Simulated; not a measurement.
A plane-wave DFT run (scalar-relativistic PAW potentials unless the input names others): input and command.

```yaml
crystal:
  lattice:
    - [0.0, 3.2788487484, 3.2788487484]
    - [3.2788487484, 0.0, 3.2788487484]
    - [3.2788487484, 3.2788487484, 0.0]
  atoms:
    - { symbol: Cd, position: [0.0, 0.0, 0.0] }
    - { symbol: Te, position: [0.75, 0.75, 0.75] }
basis:
  ecutwfc: 500
kpoints:
  mp_grid: { grid: [8, 8, 8] }
hamiltonian:
  xc: r2scan
scf:
  occupations: { method: gaussian, width: 0.02 }
  mixing: { algorithm: broyden, beta: 1.0, ndim: 1, preconditioner: none }
  max_iter: 100
output:
  forces: true
  eigenvalues: true
  stress: true
```

```bash
dft run input.yaml --threads 8 --pin off --max-ram 20480MiB --backend cpu --events-out ev --progress --plain --runs-dir out
```

Abridged log:
```
Basis set: ecut = 500 eV, 1807 PW (Γ), exchange–correlation on 144×144×144 points (64 copies of the dense FFT grid, shifted against one another)
Bands: 22, of which v1, the nominal top of the filled ones, is band 18 counted from 1 (17 counted from 0)
Symmetry: 24 space group operations
k-points: 29 of 512 (time reversal used)
SCF iter   1: F=—  HF=-15264.133890 eV  |F-HF|=—  |Δ(HF+E_count)|=         —  Δρ=4.38e-3  dr2=8.47e-3  dr2_τ=1.07e-2  ethr=1.77e-3  ⟨swp⟩=6.2  Hψ=3058  notcnv=0
SCF iter   2: F=—  HF=-15264.143512 eV  |F-HF|=—  |Δ(HF+E_count)|=   9.62e-3  Δρ=3.09e-3  dr2=8.57e-3  dr2_τ=2.12e-4  ethr=2.35e-5  ⟨swp⟩=3.0  Hψ=1624  notcnv=0  κ⁻¹=1.0e0(r=1)
SCF iter   3: F=—  HF=-15264.141717 eV  |F-HF|=—  |Δ(HF+E_count)|=   1.80e-3  Δρ=2.23e-3  dr2=3.92e-3  dr2_τ=9.28e-5  ethr=2.35e-5  ⟨swp⟩=3.0  Hψ=1547  notcnv=0  κ⁻¹=1.0e0(r=1)
SCF iter   4: F=—  HF=-15264.140269 eV  |F-HF|=—  |Δ(HF+E_count)|=   1.45e-3  Δρ=1.68e-4  dr2=2.32e-5  dr2_τ=3.63e-7  ethr=1.09e-5  ⟨swp⟩=2.0  Hψ=1211  notcnv=0  κ⁻¹=1.0e0(r=1)
SCF iter   5: F=—  HF=-15264.140255 eV  |F-HF|=—  |Δ(HF+E_count)|=   1.41e-5  Δρ=1.72e-4  dr2=2.69e-5  dr2_τ=2.33e-7  ethr=6.45e-8  ⟨swp⟩=2.6  Hψ=1225  notcnv=0  κ⁻¹=1.0e0(r=1)
SCF iter   6: F=—  HF=-15264.140242 eV  |F-HF|=—  |Δ(HF+E_count)|=   1.31e-5  Δρ=2.04e-5  dr2=2.63e-7  dr2_τ=8.86e-9  ethr=6.45e-8  ⟨swp⟩=2.0  Hψ=1044  notcnv=0  κ⁻¹=1.0e0(r=1)
SCF iter   7: F=—  HF=-15264.140242 eV  |F-HF|=—  |Δ(HF+E_count)|=   1.13e-7  Δρ=3.01e-5  dr2=6.43e-7  dr2_τ=1.85e-8  ethr=2.78e-10  ⟨swp⟩=6.8  Hψ=2875  notcnv=0  κ⁻¹=1.0e0(r=1)
SCF iter   8: F=-15264.140242 eV  HF=-15264.140242 eV  |F-HF|=3.66e-9  |Δ(HF+E_count)|=   2.37e-7  Δρ=1.64e-6  dr2=3.33e-9  dr2_τ=1.02e-11  ethr=2.78e-10  ⟨swp⟩=3.0  Hψ=2689  notcnv=0
SCF 1 converged in 8 iterations: F = -15264.140242 eV  dr2 = 3.33e-9
SCF converged after 8 iterations
Stability not checked: this state was not tested for a lower state beside it, because the mixer in use, unlike msr1, does not test its closes by its own steps (another_mixer; see scf.mixing.algorithm and scf.lower_state_search)
Free energy (F): -15264.140242 eV
Harris-Foulkes:  -15264.140242 eV  (|F-HF|=3.66e-9)
Internal energy: -15264.140242 eV  (E = F + TS)
E sigma→0 (E₀):  -15264.140242 eV
Fermi energy:    7.299950 eV
--- Forces (eV/Å), atoms counted from 1 ---
  atom   1  Cd     0.00000000     0.00000000     0.00000000
  atom   2  Te     0.00000000     0.00000000     0.00000000
--- Stress (GPa, compression-positive) ---
       -0.000897       0.000000       0.000000
        0.000000      -0.000897       0.000000
        0.000000       0.000000      -0.000897
  P = ⅓ Tr σ = -0.0009 GPa (-0.009 kbar)
```

One setting here is unusual or wrong in general: mixing far too strong (scf.mixing: not typed → {"algorithm": "broyden", "beta": 1.0, "ndim": 1, "preconditioner": "none"}). For this cell it did little harm to the result: the run converged in 8 SCF iterations with an energy at zero smearing within 0.01 meV/atom of the reference's, pressure 0.00 GPa, largest force 0.000 eV/Å, gap on the mesh 1.17 eV. A reference run on usual settings, whose relaxation ended at this geometry, converged, and the end of its own relaxation has pressure 0.00 GPa, largest force 0.000 eV/Å, gap on the mesh 1.17 eV.

The run took 1.8 s on 8 threads of Intel(R) Xeon(R) Platinum 8259CL CPU @ 2.50GHz (Skylake/Cascade Lake), on a shared host, peak memory 0.65 GiB.